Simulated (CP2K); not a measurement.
Wanted: the native input for a CP2K 2026.2 run.

```
Task                                   : band structure
Functional                             : LDA
Potentials or basis                    : GTH_POTENTIALS Co GTH-PADE-q17, O GTH-PADE-q6; DZVP-MOLOPT-PBE-GTH basis
Density cutoff                         : 11565 eV
k mesh                                 : 11 × 11 × 11
Occupations                            : fermi-dirac, width 0.05 eV
Spin                                   : collinear spin, ferromagnetic start
Starting moments                       : [2.0, 0.0] μB
SCF solver                             : diagonalisation with k points
Quickstep method                       : GPW
EPS_DEFAULT                            : 1.0E-10
EPS_SCF                                : 1.0E-6
MAX_SCF                                : 150
SCF_GUESS                              : ATOMIC
k points reduced by the point group    : yes
Mesh centred on Gamma                  : yes
CHOLESKY                               : OFF
EPS_EIGVAL                             : 1.0E-7
MIXING METHOD                          : PULAY_MIXING
MIXING ALPHA                           : 0.4
NBUFFER                                : 6
NGRIDS                                 : 5
Basis sets                             : Co DZVP-MOLOPT-PBE-GTH-q17, O DZVP-MOLOPT-PBE-GTH-q6
Potentials                             : Co GTH-PADE-q17 of GTH_POTENTIALS, O GTH-PADE-q6 of GTH_POTENTIALS
MULTIPLICITY of the start              : 4
ADDED_MOS                              : [13, 16]
Points a segment of the path (NPOINTS) : 6
Bands added on the path                : 4
REL_CUTOFF (Ry)                        : 60 Ry
MIXING BETA (1/bohr)                   : 1.5 1/bohr
CUTOFF of the grids                    : 850 Ry
```

CoO:

```
Co O
1.0
     3.01440    0.00000    0.00000
     1.50720    2.61054    0.00000
     1.50720    0.87018    2.46124
Co O
1 1
Cartesian
  0.0000 0.0000 0.0000
  3.0144 1.7404 1.2306
```

These files were run (other wordings do the same):

coo_bands.inp

```
&GLOBAL
  PROJECT coo_bands
  RUN_TYPE ENERGY_FORCE
  PRINT_LEVEL LOW
&END GLOBAL
&FORCE_EVAL
  METHOD QS
  STRESS_TENSOR ANALYTICAL
  &DFT
    BASIS_SET_FILE_NAME BASIS_MOLOPT_UZH
    POTENTIAL_FILE_NAME GTH_POTENTIALS
    UKS T
    MULTIPLICITY 4
    &MGRID
      CUTOFF 850
      REL_CUTOFF 60
      NGRIDS 5
    &END MGRID
    &QS
      METHOD GPW
      EPS_DEFAULT 1.0E-10
    &END QS
    &KPOINTS
      SCHEME MONKHORST-PACK 11 11 11
      GAMMA_CENTERED T
      SYMMETRY T
      SYMMETRY_BACKEND SPGLIB
    &END KPOINTS
    &SCF
      SCF_GUESS ATOMIC
      EPS_SCF 1.0E-6
      MAX_SCF 150
      ADDED_MOS 13 16
      CHOLESKY OFF
      EPS_EIGVAL 1.0E-7
      &DIAGONALIZATION ON
        ALGORITHM STANDARD
      &END DIAGONALIZATION
      &MIXING ON
        METHOD PULAY_MIXING
        ALPHA 0.4
        BETA 1.5
        NBUFFER 6
      &END MIXING
      &SMEAR ON
        METHOD FERMI_DIRAC
        ELECTRONIC_TEMPERATURE [K] 580.226
      &END SMEAR
    &END SCF
    &XC
      &XC_FUNCTIONAL
        &LDA_X
        &END LDA_X
        &LDA_C_PW
        &END LDA_C_PW
      &END XC_FUNCTIONAL
    &END XC
    &PRINT
      &KPOINTS ON
      &END KPOINTS
      &MULLIKEN ON
      &END MULLIKEN
      &MO ON
        ENERGIES T
        OCCUPATION_NUMBERS T
        &EACH
          QS_SCF 0
        &END EACH
        ADD_LAST NUMERIC
      &END MO
      &BAND_STRUCTURE
        FILE_NAME bands.bs
        ADDED_MOS 4
        &KPOINT_SET
          UNITS B_VECTOR
          NPOINTS 6
          SPECIAL_POINT GAMMA 0.00000000 0.00000000 0.00000000
          SPECIAL_POINT X 0.50000000 0.00000000 0.50000000
          SPECIAL_POINT W 0.50000000 0.25000000 0.75000000
          SPECIAL_POINT K 0.37500000 0.37500000 0.75000000
          SPECIAL_POINT GAMMA 0.00000000 0.00000000 0.00000000
          SPECIAL_POINT L 0.50000000 0.50000000 0.50000000
          SPECIAL_POINT U 0.62500000 0.25000000 0.62500000
          SPECIAL_POINT W 0.50000000 0.25000000 0.75000000
          SPECIAL_POINT L 0.50000000 0.50000000 0.50000000
          SPECIAL_POINT K 0.37500000 0.37500000 0.75000000
        &END KPOINT_SET
        &KPOINT_SET
          UNITS B_VECTOR
          NPOINTS 6
          SPECIAL_POINT U 0.62500000 0.25000000 0.62500000
          SPECIAL_POINT X 0.50000000 0.00000000 0.50000000
        &END KPOINT_SET
      &END BAND_STRUCTURE
    &END PRINT
  &END DFT
  &SUBSYS
    &CELL
      A 3.0143962082 0.0000000000 0.0000000000
      B 1.5071981041 2.6105436934 0.0000000000
      C 1.5071981041 0.8701812311 2.4612441976
      PERIODIC XYZ
    &END CELL
    &COORD
      SCALED
      Co  0.0000000000 0.0000000000 0.0000000000
      O   0.5000000000 0.5000000000 0.5000000000
    &END COORD
    &KIND Co
      BASIS_SET DZVP-MOLOPT-PBE-GTH-q17
      POTENTIAL GTH-PADE-q17
      MAGNETIZATION 2.0
    &END KIND
    &KIND O
      BASIS_SET DZVP-MOLOPT-PBE-GTH-q6
      POTENTIAL GTH-PADE-q6
    &END KIND
    &PRINT
      &ATOMIC_COORDINATES ON
      &END ATOMIC_COORDINATES
      &CELL ON
      &END CELL
    &END PRINT
  &END SUBSYS
  &PRINT
    &FORCES ON
    &END FORCES
    &STRESS_TENSOR ON
    &END STRESS_TENSOR
  &END PRINT
&END FORCE_EVAL
```

Potentials or basis: GTH_POTENTIALS Co GTH-PADE-q17, O GTH-PADE-q6; DZVP-MOLOPT-PBE-GTH basis.

Launch:

```bash
$ OMP_NUM_THREADS=2 cp2k.psmp -i coo_bands.inp -o coo_bands.out
```

It gave:

```yaml
Pressure: -17.9 GPa
Net_moment: 3.00 μB per cell
Absolute_moment: 3.01 μB per cell
Site_moments: Co +2.65; O +0.35 μB
Mulliken_charges: Co +0.77; O -0.77 e
```

Caveat: Mulliken charges move with the basis; the basis of atomic orbitals isn't converged, which shifts pressures, moduli and gaps; a cell with one magnetic atom can't hold antiferromagnetic order, which such compounds often take.

It took 100 s on 2 threads of Arm Neoverse V1, with other jobs on the host, peak memory 0.35 GiB.
